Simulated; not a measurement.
How the vibrations of Ir change with volume

All numbers below come from an electronic-structure code, DFT LDA, scalar-relativistic, plane waves, PAW. Plane waves to 420 eV; Γ-centred k mesh 20×20×20; Fermi-Dirac smearing of 0.15 eV. No spin polarisation. Phonons by linear response, acoustic sum rule imposed.

Relaxed structure:
```xyz
1
Lattice="0.0000 1.9064 1.9064 1.9064 0.0000 1.9064 1.9064 1.9064 0.0000" Properties=species:S:1:pos:R:3 pbc="T T T"
Ir    0.0000    0.0000    0.0000
```

In a metal, frequencies depend on the k mesh and the smearing, soft modes most. Spin–orbit coupling is left out, which can shift energies with elements as heavy as these.

Cells at 0.98 and 1.02 times the equilibrium volume were relaxed in shape and atoms as far as symmetry leaves them free; γ = −d ln ν / d ln V, modes matched by rank. Linear response on a 2×2×2 q mesh; q in fractions of the reciprocal vectors.

**Question.** Give the frequencies (cm⁻¹) at the three volumes and the mode Grüneisen parameters.

**Answer.**
| q | 0.98 V | V | 1.02 V | γ | degeneracy |
| --- | --- | --- | --- | --- | --- |
| 0.00 0.00 -0.50 | 121 | 116 | 111 | 2.06 | 2 |
| 0.00 0.00 -0.50 | 216 | 204 | 192 | 2.99 | 1 |
| 0.00 -0.50 -0.50 | 156 | 148 | 141 | 2.58 | 2 |
| 0.00 -0.50 -0.50 | 207 | 195 | 183 | 3.06 | 1 |

**Question.** What pressures hold the two strained cells, and what bulk modulus follows?

**Answer.** 8.53 GPa at 0.98 V and -7.57 GPa at 1.02 V, so B = −dP/d ln V ≈ 402 GPa.

Cost: 6 runs of about 2.2 core-minutes in all, on Intel Xeon 6975P-C (Granite Rapids) (shared hosts).